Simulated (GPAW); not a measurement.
# Ti (P6_3/mmc) in GPAW: notebook

Runs on Ti. Level: PBEsol. Tasks: relaxation of cell and atoms.

All numbers are computed with GPAW 26.7.0; they aren't measurements. Logs are shortened: lines on timing, memory, paths and dates and some standing lists are left out, and cuts for length are marked. The log counts tension as positive stress, the text compression.

**1. Starting point**

It takes space group P6_3/mmc (No. 194, hexagonal). The conventional cell has a = 2.950 Å, b = 2.950 Å, c = 4.680 Å, α = 90.00°, β = 90.00°, γ = 120.00°. Ti (site symmetry -6m2) is surrounded by 12 Ti at 2.89 to 2.95 Å.

**2. Relaxation of cell and atoms, PBEsol**

Input file run.py:

```python
from ase import Atoms
from ase.filters import FrechetCellFilter
from ase.io import write
from ase.optimize import BFGS
from gpaw import GPAW, PW, setup_paths

setup_paths.insert(0, '.')

atoms = Atoms(['Ti', 'Ti'],
              cell=[[2.95, 0.0, 0.0],
                    [-1.475, 2.5547749412, 0.0],
                    [0.0, 0.0, 4.68]],
              scaled_positions=[[0.6666666667, 0.3333333333, 0.75],
                                [0.3333333333, 0.6666666667, 0.25]],
              pbc=True)

calc = GPAW(mode=PW(600),
            xc='PBEsol',
            kpts={'size': (8, 8, 4), 'gamma': True},
            occupations={'name': 'fermi-dirac', 'width': 0.05},
            nbands=24,
            convergence={'density': 1e-05, 'forces': 0.0001},
            maxiter=150,
            txt='gpaw.txt')
atoms.calc = calc
opt = BFGS(FrechetCellFilter(atoms), trajectory='relax.traj', logfile='-')
done = opt.run(fmax=0.02, steps=60)
calc.write('gs.gpw')
write('result.traj', atoms)
print('Converged:', done)
print('Cell:', atoms.cell.cellpar().round(4))
print('Volume:', round(atoms.get_volume(), 4))
print(atoms.get_scaled_positions().round(5))
```

Potentials or basis: PAW data sets generated in the run's folder for this functional, pw.

The run is started by

```
$ gpaw-setup -f PBEsol Ti
$ OMP_NUM_THREADS=1 python run.py
```

gpaw.txt:

```text
__  _  _
 | _ |_)|_||  |
 |__||  | ||/\| - 26.7.0

Input parameters:
  mode=PW(ecut=600.0),
  convergence={'density': 1e-05, 'forces': 0.0001},
  kpts=MonkhorstPack(size=(8, 8, 4), gamma=True),
  maxiter=150,
  nbands=24,
  occupations=Occupations(name='fermi-dirac', width=0.05),
  xc=XC(name='PBEsol')

Diagonalizing LCAO Hamiltonian
Converting LCAO to pw mode

          Ti

        Ti

Atoms  # Å, Bohr magnetons
|   | symbol |         x |        y |        z |    initial magnetic moments |
|---|--------|-----------|----------|----------|-----------------------------|
| 0 |     Ti |  1.475000 | 0.851592 | 3.510000 | ( 0.0000,  0.0000,  0.0000) |
| 1 |     Ti | -0.000000 | 1.703183 | 1.170000 | ( 0.0000,  0.0000,  0.0000) |

Unit cell  # Å
| periodic |         x |        y |        z |  lengths |     angles |
|----------|-----------|----------|----------|----------|------------|
|      yes |  2.950000 | 0.000000 | 0.000000 | 2.950000 |  90.000000 |
|      yes | -1.475000 | 2.554775 | 0.000000 | 2.950000 |  90.000000 |
|      yes |  0.000000 | 0.000000 | 4.680000 | 4.680000 | 120.000000 |

Number of symmetries: 12
Symmetry operations  # r_c * U_cc + t_c -> r_c
|    | kind |            matrix            |
|----|------|------------------------------|
|  0 |  σ   |  1, 1, 0,  0,-1, 0,  0, 0, 1 |
|  1 |  S6  |  1, 1, 0, -1, 0, 0,  0, 0,-1 |
|  2 |  E   |  1, 0, 0,  0, 1, 0,  0, 0, 1 |
|  3 |  C2  |  1, 0, 0, -1,-1, 0,  0, 0,-1 |
|  4 |  C2  |  0, 1, 0,  1, 0, 0,  0, 0,-1 |
|  5 |  C3  |  0, 1, 0, -1,-1, 0,  0, 0, 1 |
|  6 |  S6  |  0,-1, 0,  1, 1, 0,  0, 0,-1 |
|  7 |  σ   |  0,-1, 0, -1, 0, 0,  0, 0, 1 |
[... 368 lines left out ...]
|          2 |       -24.894 |     2.000 |
|          3 |       -24.245 |     2.000 |
|          4 |       -24.245 |     2.000 |
|          5 |       -24.175 |     2.000 |
|          6 |       -24.144 |     2.000 |
|          7 |       -24.144 |     2.000 |
[... 8 lines left out ...]
|         16 |        10.043 |     0.000 |
|         17 |        10.043 |     0.000 |
|        ... |               |           |
|         23 |        25.813 |     0.000 |

No gap
No difference between direct/indirect transitions

Stress tensor  # eV/Ang^3
|        x |         y |        z |
|----------|-----------|----------|
| 0.028605 | -0.000000 | 0.000000 |
| 0.000000 |  0.028605 | 0.000000 |
| 0.000000 |  0.000000 | 0.034121 |

Forces  # eV/Ang
|       x |       y |        z |
|---------|---------|----------|
| 0.00000 | 0.00000 | -0.00001 |  # Ti   0
| 0.00000 | 0.00000 |  0.00001 |  # Ti   1

Interpolating wave functions to new cell

          Ti

        Ti

Atoms  # Å, Bohr magnetons
|   | symbol |         x |        y |        z |    initial magnetic moments |
|---|--------|-----------|----------|----------|-----------------------------|
| 0 |     Ti |  1.447149 | 0.835512 | 3.431883 | ( 0.0000,  0.0000,  0.0000) |
| 1 |     Ti | -0.000000 | 1.671024 | 1.143961 | ( 0.0000,  0.0000,  0.0000) |

Unit cell  # Å
| periodic |         x |         y |        z |  lengths |     angles |
|----------|-----------|-----------|----------|----------|------------|
|      yes |  2.894299 | -0.000000 | 0.000000 | 2.894299 |  90.000000 |
|      yes | -1.447149 |  2.506536 | 0.000000 | 2.894299 |  90.000000 |
|      yes |  0.000000 | -0.000000 | 4.575844 | 4.575844 | 120.000000 |
[... 182 lines left out ...]
No gap
No difference between direct/indirect transitions

Stress tensor  # eV/Ang^3
|         x |         y |         z |
|-----------|-----------|-----------|
| -0.003293 |  0.000000 |  0.000000 |
|  0.000000 | -0.003293 | -0.000000 |
|  0.000000 | -0.000000 |  0.000701 |

Forces  # eV/Ang
|       x |       y |        z |
|---------|---------|----------|
| 0.00000 | 0.00000 |  0.00005 |  # Ti   0
| 0.00000 | 0.00000 | -0.00005 |  # Ti   1

Interpolating wave functions to new cell

          Ti

        Ti

Atoms  # Å, Bohr magnetons
|   | symbol |         x |        y |        z |    initial magnetic moments |
|---|--------|-----------|----------|----------|-----------------------------|
| 0 |     Ti |  1.448489 | 0.836286 | 3.433891 | ( 0.0000,  0.0000,  0.0000) |
| 1 |     Ti | -0.000000 | 1.672571 | 1.144630 | ( 0.0000,  0.0000,  0.0000) |

Unit cell  # Å
| periodic |         x |         y |        z |  lengths |     angles |
|----------|-----------|-----------|----------|----------|------------|
|      yes |  2.896979 | -0.000000 | 0.000000 | 2.896979 |  90.000000 |
|      yes | -1.448489 |  2.508857 | 0.000000 | 2.896979 |  90.000000 |
|      yes | -0.000000 |  0.000000 | 4.578520 | 4.578520 | 120.000000 |
[... 161 lines left out ...]
|          2 |       -24.400 |     2.000 |
|          3 |       -23.661 |     2.000 |
|          4 |       -23.661 |     2.000 |
|          5 |       -23.569 |     2.000 |
|          6 |       -23.542 |     2.000 |
|          7 |       -23.542 |     2.000 |
[... 8 lines left out ...]
|         16 |        10.583 |     0.000 |
|         17 |        10.583 |     0.000 |
|        ... |               |           |
|         23 |        26.648 |     0.000 |

No gap
No difference between direct/indirect transitions

Stress tensor  # eV/Ang^3
|         x |         y |        z |
|-----------|-----------|----------|
| -0.001326 | -0.000000 | 0.000000 |
| -0.000000 | -0.001326 | 0.000000 |
|  0.000000 |  0.000000 | 0.002391 |

Forces  # eV/Ang
|        x |        y |        z |
|----------|----------|----------|
| -0.00000 | -0.00000 | -0.00001 |  # Ti   0
|  0.00000 | -0.00000 |  0.00001 |  # Ti   1

Interpolating wave functions to new cell

          Ti

        Ti

Atoms  # Å, Bohr magnetons
|   | symbol |         x |        y |        z |    initial magnetic moments |
|---|--------|-----------|----------|----------|-----------------------------|
| 0 |     Ti |  1.449039 | 0.836603 | 3.433019 | ( 0.0000,  0.0000,  0.0000) |
| 1 |     Ti | -0.000000 | 1.673206 | 1.144339 | ( 0.0000,  0.0000,  0.0000) |
[... 187 lines left out ...]
No gap
No difference between direct/indirect transitions

Stress tensor  # eV/Ang^3
|         x |         y |         z |
|-----------|-----------|-----------|
| -0.000765 |  0.000000 |  0.000000 |
|  0.000000 | -0.000765 | -0.000000 |
|  0.000000 | -0.000000 |  0.002429 |

Forces  # eV/Ang
|        x |       y |        z |
|----------|---------|----------|
|  0.00000 | 0.00000 |  0.00001 |  # Ti   0
| -0.00000 | 0.00000 | -0.00001 |  # Ti   1

Interpolating wave functions to new cell

          Ti

        Ti

Atoms  # Å, Bohr magnetons
|   | symbol |         x |        y |        z |    initial magnetic moments |
|---|--------|-----------|----------|----------|-----------------------------|
| 0 |     Ti |  1.450675 | 0.837548 | 3.427202 | ( 0.0000,  0.0000,  0.0000) |
| 1 |     Ti | -0.000000 | 1.675095 | 1.142399 | ( 0.0000,  0.0000,  0.0000) |

Unit cell  # Å
| periodic |         x |         y |        z |  lengths |     angles |
|----------|-----------|-----------|----------|----------|------------|
|      yes |  2.901350 | -0.000000 | 0.000000 | 2.901350 |  90.000000 |
|      yes | -1.450675 |  2.512643 | 0.000000 | 2.901350 |  90.000000 |
|      yes | -0.000000 |  0.000000 | 4.569601 | 4.569601 | 120.000000 |
[... 127 lines left out ...]
SCF iterations
|iter     | |      energy | eigst |  dens |force |
|---------|-|-------------|-------|-------|------|
|iter:   1| |  -14.365330 | -2.44 |       |      |
|iter:   2| |  -14.365319 | -4.64 | -2.89 |      |
|iter:   3| |  -14.365195c| -5.02 | -2.92 |      |
|iter:   4| |  -14.365194c| -6.43 | -3.69 |      |
|iter:   5| |  -14.365195c| -7.55c| -4.14 |      |
|iter:   6| |  -14.365195c| -7.59c| -4.51 |      |
|iter:   7| |  -14.365195c| -8.43c| -5.51c|      |
|iter:   8| |  -14.365195c| -9.06c| -5.92c|-3.72 |
|iter:   9| |  -14.365195c| -9.67c| -6.37c|-3.99 |
|iter:  10| |  -14.365195c|-10.31c| -7.25c|-6.12c|

Converged in 10 steps
Energy contributions relative to reference atoms: (reference = -46395.495296)

Energy contributions:
  Kinetic:          12.152897
  Coulomb:         -11.305257
  Zero:              0.042665
  External:          0.000000
  Xc:              -15.250283
  Entropy:          -0.010435
  Spinorbit:         0.000000
  ----------------------------
  Free energy:     -14.370413
  Extrapolated:    -14.365195

dipole moment: (0.000000, 0.000000, 0.000000)  # |e|*Ang

Fermi level: 8.905
Eigenvalues  # (at kpt = [0.000, 0.000, 0.000])
| band index |      eig [eV] | occ [0-2] |
|------------|---------------|-----------|
|          0 |       -47.644 |     2.000 |
|        ... |               |           |
|          2 |       -24.416 |     2.000 |
|          3 |       -23.680 |     2.000 |
|          4 |       -23.680 |     2.000 |
|          5 |       -23.582 |     2.000 |
|          6 |       -23.560 |     2.000 |
|          7 |       -23.560 |     2.000 |
[... 13 lines left out ...]
No gap
No difference between direct/indirect transitions

Stress tensor  # eV/Ang^3
|         x |         y |         z |
|-----------|-----------|-----------|
|  0.000436 | -0.000000 |  0.000000 |
| -0.000000 |  0.000436 | -0.000000 |
|  0.000000 | -0.000000 |  0.001244 |

Forces  # eV/Ang
|       x |        y |        z |
|---------|----------|----------|
| 0.00000 |  0.00000 | -0.00001 |  # Ti   0
| 0.00000 | -0.00000 |  0.00001 |  # Ti   1

Interpolating wave functions to new cell

          Ti

        Ti

Atoms  # Å, Bohr magnetons
|   | symbol |         x |        y |        z |    initial magnetic moments |
|---|--------|-----------|----------|----------|-----------------------------|
| 0 |     Ti |  1.450833 | 0.837639 | 3.424700 | ( 0.0000,  0.0000,  0.0000) |
| 1 |     Ti | -0.000000 | 1.675278 | 1.141565 | ( 0.0000,  0.0000,  0.0000) |

Unit cell  # Å
| periodic |         x |        y |        z |  lengths |     angles |
|----------|-----------|----------|----------|----------|------------|
|      yes |  2.901666 | 0.000000 | 0.000000 | 2.901666 |  90.000000 |
|      yes | -1.450833 | 2.512917 | 0.000000 | 2.901666 |  90.000000 |
|      yes | -0.000000 | 0.000000 | 4.566265 | 4.566265 | 120.000000 |
[... 184 lines left out ...]
Stress tensor  # eV/Ang^3
|        x |        y |        z |
|----------|----------|----------|
| 0.000276 | 0.000000 | 0.000000 |
| 0.000000 | 0.000276 | 0.000000 |
| 0.000000 | 0.000000 | 0.000351 |

Forces  # eV/Ang
|        x |        y |        z |
|----------|----------|----------|
| -0.00000 |  0.00000 |  0.00001 |  # Ti   0
| -0.00000 | -0.00000 | -0.00001 |  # Ti   1

# Writing to gs.gpw (mode='')
```

It took 97 s on 1 thread of Arm Neoverse V2, shared host; peak memory 0.26 GiB.

Results:

* Free energy: -14.3703 eV
* Relaxed volume: 16.65 Å³/atom
* Relaxed cell: a = 2.902 Å, b = 2.902 Å, c = 4.566 Å, α = 90.00°, β = 90.00°, γ = 120.00°
* Space group after relaxing (to 0.05 Å): P6_3/mmc (No. 194)
* Energy gained by relaxing: 16.0 meV/atom
* Ionic steps: 7
* Pressure after relaxing: 0.0 GPa
* Band gap on the k mesh: none (metal or under the smearing width)

Step by step:
```csv
step,energy change (eV),largest force (eV/Å),pressure (GPa),volume (Å³)
1,0.0000,0.0000,-6.41,35.27
2,-0.0159,0.0000,-4.88,34.74
3,-0.0309,0.0001,0.31,33.20
4,-0.0314,0.0000,0.01,33.28
5,-0.0316,0.0000,-0.05,33.29
6,-0.0320,0.0000,-0.11,33.31
7,-0.0319,0.0000,-0.05,33.30
```

Final structure:
```cif
data_structure
_symmetry_space_group_name_H-M 'P 1'
_symmetry_Int_Tables_number 1
_cell_length_a 2.9017
_cell_length_b 2.9017
_cell_length_c 4.5663
_cell_angle_alpha 90.000
_cell_angle_beta 90.000
_cell_angle_gamma 120.000
_cell_volume 33.30
loop_
_atom_site_label
_atom_site_type_symbol
_atom_site_fract_x
_atom_site_fract_y
_atom_site_fract_z
_atom_site_occupancy
Ti1 Ti 0.66667 0.33333 0.75000 1
Ti2 Ti 0.33333 0.66667 0.25000 1
```

Caveat: the real-space grid changes only in steps as the cell moves.

[end of part 1 of 2]
